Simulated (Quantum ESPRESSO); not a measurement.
## MoW under changes of volume

One of the cells (15.831 Å³/atom); the others are scaled copies at fixed shape and fractional positions:

```
W Mo
1.0
     1.57928   -2.23430    0.00000
     1.57928    2.23430    0.00000
     0.00000    0.00000    4.48659
W Mo
1 1
Direct
  0.50000 0.50000 0.50000
  0.00000 0.00000 0.00000
```

The cell comes from a database or a generator and needn't be the stable form of this composition.

```yaml
Program: Quantum ESPRESSO 7.5
Functional: PBE
Potentials_or_basis: SSSP 1.3 efficiency PBE
Cutoff: 816 eV
Density_cutoff: 5987 eV
k_mesh: 10 × 10 × 6
Occupations: fermi-dirac, width 0.05 eV
Spin: no spin polarisation
```

```csv
volume (Å³/atom),energy over the lowest point (meV/atom),pressure (GPa)
14.881,?,?
15.198,35.31,15.6
15.515,11.22,8.8
15.831,0.00,2.6
16.148,0.39,-2.9
16.465,11.22,-8.0
16.781,31.44,-12.5
```

Task: What does the run at 14.881 Å³/atom give?

Result: Energy over the lowest point 73.64 meV/atom; pressure 23.2 GPa.

Worked out: A Birch-Murnaghan fit of order 3 (a polynomial in V^(-2/3)) to the other rows has its minimum at 15.98 Å³/atom with B0 = V·E''(V) = 282 GPa and B' = 4.2 at fixed shape and positions, which overstates the stiffness. It gives 73.72 meV/atom at 14.881 Å³/atom, against the run's 73.64, and -dE/dV = 23.3 GPa, against 23.2.

Energies are extrapolated to zero smearing.

Run times: 7 timed runs behind this (PBE single point; inputs of 2 atoms) took 39 to 47 s of wall time each (median 45 s), on 2 MPI ranks of Intel Xeon Platinum 8259CL (Skylake/Cascade Lake). Launch command: `OMP_NUM_THREADS=1 mpirun -n 2 pw.x -nk 2 -in pw.in > pw.out`. The hosts were shared with other jobs.
